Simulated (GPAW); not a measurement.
Crystal: HfC.

```
CELL_PARAMETERS angstrom
0.00000 2.32500 2.32500
2.32500 0.00000 2.32500
2.32500 2.32500 0.00000
ATOMIC_POSITIONS crystal
Hf 0.50000 0.50000 0.50000
C 0.00000 0.00000 0.00000
```

* Program: GPAW 26.7.0
* Task: relaxation of cell and atoms
* Functional: PBEsol
* Dispersion: D3(BJ)+ATM
* Potentials or basis: PAW data sets generated in the run's folder for this functional
* Cutoff: 800 eV
* Basis: pw
* k mesh: 10 × 10 × 10
* Occupations: fermi-dirac, width 0.05 eV
* Spin: no spin polarisation

At the start: pressure -9.3 GPa; volume 12.57 Å³/atom.

How do energy, volume and symmetry change on relaxing?

Over 3 steps the energy falls by 13.4 meV/atom and the volume is 12.09 Å³/atom (-3.8 %); space group Fm-3m (No. 225, to 0.05 Å).

Step by step:
```
step  energy change (eV)  largest force (eV/Å)  pressure (GPa)  volume (Å³)
   1              0.0000                0.0000           -9.26        25.14
   2             -0.0176                0.0000           -5.63        24.75
   3             -0.0267                0.0000            0.23        24.18
```

Final structure:
```
Hf C
1.0
     0.00000    2.29511    2.29511
     2.29511    0.00000    2.29511
     2.29511    2.29511    0.00000
Hf C
1 1
Direct
  0.50000 0.50000 0.50000
  0.00000 0.00000 0.00000
```

Caveat: the real-space grid changes only in steps as the cell moves; pairwise dispersion overbinds metals, which lowers pressure and volume.

Cost: the GPAW run behind this (2 atoms in its input) took 38 s on one thread of Intel Xeon 6975P-C (Granite Rapids). The host was shared with other jobs.
